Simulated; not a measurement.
A run on TiO that went wrong

The input below was meant for crystalline TiO, with r2SCAN, plane waves and PAW.

```yaml
crystal:
  lattice:
    - [3.0309987015, 0.0, 0.0]
    - [-1.5154993507, 2.6249218743, 0.0]
    - [0.0, 0.0, 3.2377]
  atoms:
    - { symbol: Ti, position: [0.6465867432, 0.3285500239, -0.0039764974] }
    - { symbol: O, position: [0.0695383463, 0.0278028504, 0.5587958749] }
basis:
  ecutwfc: 500
kpoints:
  mp_grid: { grid: [6, 6, 6] }
hamiltonian:
  xc: r2scan
scf:
  occupations: { method: gaussian, width: 0.01 }
output:
  forces: true
  stress: true
  eigenvalues: true
relax:
  adjacent_minimum: "off"
  f_tol: 0.005
  max_steps: 2
  cell: { stress_tol: 0.05 }
```

Command:

```bash
dft run input.yaml --threads 1 --pin off --max-ram 2560MiB --backend cpu --events-out ev --progress --plain --runs-dir out
```

From the log (HF is the Harris–Foulkes energy, dr2 the density residual in eV):

```text
PAW frozen core: Ti, regenerated for the run's functional (the file was generated under x = pbe(κ = 0.804, μ = 0.2195), c = pbe(β = 0.0667))
PAW frozen core: O, regenerated for the run's functional (the file was generated under x = pbe(κ = 0.804, μ = 0.2195), c = pbe(β = 0.0667))
Initial density: superposition of atomic densities, corrected by the library's trained network
SCF iter   1: HF=-3074.550600 eV  Δρ=2.60e-2  dr2=2.03e-1  dr2_τ=7.07e-2
SCF iter   2: HF=-3074.642497 eV  Δρ=3.21e-2  dr2=2.50e-1  dr2_τ=3.04e-2
SCF iter   3: HF=-3074.595246 eV  Δρ=5.90e-3  dr2=4.98e-3  dr2_τ=5.22e-4
SCF iter   4: HF=-3074.597319 eV  Δρ=2.86e-3  dr2=9.94e-4  dr2_τ=2.05e-4
   ...
SCF 1 converged in 8 iterations: F = -3074.597636 eV  dr2 = 2.63e-9
relax step   1: F+E_penalty+E_count = -3074.59763627 eV  Δ(F+E_penalty+E_count) = +0.000e0 eV  max|allowed force component| = 5.117e-1 eV/Å  Δτ_max = 0.0000 Å  P = -33.778 GPa  Ω = 25.760 Å³  (8 SCF iters, dr2 threshold 1.00e-7 eV, accepted)
Crystal: 2 atoms, lattice volume = 22.964 Å³
Basis set: ecut = 500 eV, 579 PW (Γ), exchange–correlation on 96×96×96 points (64 copies of the dense FFT grid, shifted against one another)
Initial density: handed on by an earlier stage of this run
SCF iter   8: HF=-3075.231789 eV  Δρ=2.51e-6  dr2=4.78e-10  dr2_τ=7.00e-11
SCF iter   9: HF=-3075.231789 eV  Δρ=6.42e-7  dr2=3.82e-11  dr2_τ=5.30e-12
SCF iter  10: F=-3075.231789 eV  HF=-3075.231789 eV  Δρ=1.28e-7  dr2=1.60e-12  dr2_τ=2.10e-13
SCF 2 converged in 10 iterations: F = -3075.231789 eV  dr2 = 1.60e-12
relax step   2: F+E_penalty+E_count = -3075.23178877 eV  Δ(F+E_penalty+E_count) = -6.342e-1 eV  max|allowed force component| = 6.955e-1 eV/Å  Δτ_max = 0.0378 Å  P = -26.530 GPa  Ω = 22.964 Å³  energy of the carried Pulay correction = +1.870e-3 eV  (10 SCF iters, accepted)
Step failed. What follows is not a result of the run: it is the report of the last solve that finished, which converged after 10 SCF iterations.
Free energy (F): -3075.231789 eV
E sigma→0 (E₀):  -3075.231789 eV
Fermi energy:    13.775232 eV
--- Forces (eV/Å), atoms counted from 1 ---
  atom   1  Ti     0.69404879     0.31593506     0.69543705
  atom   2  O     -0.69404037    -0.31594245    -0.69547065
--- Stress (GPa, compression-positive) ---
      -22.179915      -0.992283       3.999016
       -0.992282     -22.093895       1.918201
        3.999016       1.918201     -35.657447
  P = ⅓ Tr σ = -26.6438 GPa (-266.438 kbar)
```

Problem. Why did this happen?

Solution. The fault is a relaxation cut at too few steps. Forces or stress still stood over their tolerances at the last step allowed. The cure is more steps.

The change to the input:

```diff
 relax:
-  max_steps: 2
+  max_steps: 100
```

With the mended input the run converges and gives a gap on the mesh of 0.04 eV, a pressure of 0.00 GPa.

The mended run took 51 s on 1 thread of Intel(R) Xeon(R) Platinum 8488C (Sapphire Rapids) (shared host), peak memory 0.47 GiB.

This form isn't the usual stable structure of the compound.